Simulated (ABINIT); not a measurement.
Input of an ABINIT 10.8.3 (patched build) run:

Contents of run.abi:

```
# Datasets: ground state, then fixed potential
ndtset 2

# Pseudopotentials
pp_dirpath "./"
pseudos "As.GGA_PBE-JTH.xml, Sc.GGA_PBE-JTH.xml"

# Structure
acell 7.3012052915 7.3012052915 7.3012052915
rprim
     0.0000000000     0.7071067812     0.7071067812
     0.7071067812     0.0000000000     0.7071067812
     0.7071067812     0.7071067812     0.0000000000
ntypat 2
znucl 33 21
natom 2
typat 1 2
xred
     0.5000000000     0.5000000000     0.5000000000
     0.0000000000     0.0000000000     0.0000000000

# Plane-wave basis
ecut 15.0
pawecutdg 30.0

# Exchange and correlation
ixc 27

# Bands and occupations
occopt 3
tsmear 0.00183747

# SCF cycle
nstep 100

# Output
iomode 3
prtwf 0
prteig 0
prtebands 0
prtden1 1

# Dataset 1
kptopt1 1
ngkpt1 8 8 8
nshiftk1 1
shiftk1 0.0 0.0 0.0
nband1 17
tolvrs1 1.0e-9

# Dataset 2: bands along G-X-W-K-G-L-U-W-L-K
iscf2 -2
getden2 1
nband2 21
nbdbuf2 2
tolwfr2 1.0e-12
kptopt2 -9
ndivsm2 6
prteig2 1
kptbounds2
     0.0000000000     0.0000000000     0.0000000000
     0.5000000000     0.0000000000     0.5000000000
     0.5000000000     0.2500000000     0.7500000000
     0.3750000000     0.3750000000     0.7500000000
     0.0000000000     0.0000000000     0.0000000000
     0.5000000000     0.5000000000     0.5000000000
     0.6250000000     0.2500000000     0.6250000000
     0.5000000000     0.2500000000     0.7500000000
     0.5000000000     0.5000000000     0.5000000000
     0.3750000000     0.3750000000     0.7500000000
```

Potentials or basis: JTH PAW PBE v2.0.

Launch:

```console
$ abinit run.abi > log 2>&1
```

(1) Estimate the pressure.

(2) Estimate the band gap on the k mesh.

## Answers

(1) 2.2 GPa.

(2) none (metal or under the smearing width).

Caveat: the PAW data sets were made with another functional, which shifts forces and pressure a little.

The HCTH407 band structure behind this (2 atoms in its input) took 81 s of wall time on one thread of Arm Neoverse V1. The host was shared with other jobs.
